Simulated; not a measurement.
## YbAs: frozen-core PAW against all-electron methods

```yaml
crystal:
  lattice:
    - [0.00000, 2.84900, 2.84900]
    - [2.84900, 0.00000, 2.84900]
    - [2.84900, 2.84900, 0.00000]
  atoms:
    - { symbol: Yb, position: [0.00000, 0.00000, 0.00000] }
    - { symbol: As, position: [0.50000, 0.50000, 0.50000] }
```

Atom numbers follow the list: Yb1, As2.

The cell is COD entry 9008770, as deposited and not checked against the literature; nothing was relaxed.

Semilocal functionals without a Hubbard term describe localised f shells poorly; where the shell is localised, the real material differs.

Spin–orbit coupling is left out, though it moves levels of the heavy atoms by tenths of an eV or more.

Methods: DFT, PBE, PAW with the program's default frozen-core files, scalar-relativistic; DFT, PBE, all-electron LAPW, scalar-relativistic.

For PAW: a Γ-centred 10×10×10 k mesh, Fermi–Dirac smearing of 0.05 eV, cutoff 420 eV, no spin polarisation. LAPW targets a basis error of 1 meV/atom. The runs share mesh, smearing and spin set-up. Plane-wave (PAW) pressures include the program's estimate of the Pulay term.

Stress and pressure are positive in compression.

Levels count from the Fermi level.

PAW results:

| quantity | PAW |
| --- | --- |
| pressure (GPa) | 3.67 |
| highest filled level at Γ (eV) | -0.337 |
| lowest empty level at Γ (eV) | 1.567 |
| highest filled level at K (eV) | -0.073 |
| lowest empty level at K (eV) | 2.558 |
| highest filled level at U (eV) | -0.073 |
| lowest empty level at U (eV) | 2.558 |

**Question.** What does LAPW (all electrons) give for the same quantities?

**Answer.** 
| quantity | LAPW |
| --- | --- |
| pressure (GPa) | 3.67 |
| highest filled level at Γ (eV) | -0.338 |
| lowest empty level at Γ (eV) | 1.566 |
| highest filled level at K (eV) | -0.073 |
| lowest empty level at K (eV) | 2.557 |
| highest filled level at U (eV) | -0.073 |
| lowest empty level at U (eV) | 2.557 |

Time and hardware: of two timed runs behind this (inputs of 2 atoms), the shorter took 11 s of wall time and the longer 20 s, on one thread (processor not recorded). The program was a development build.
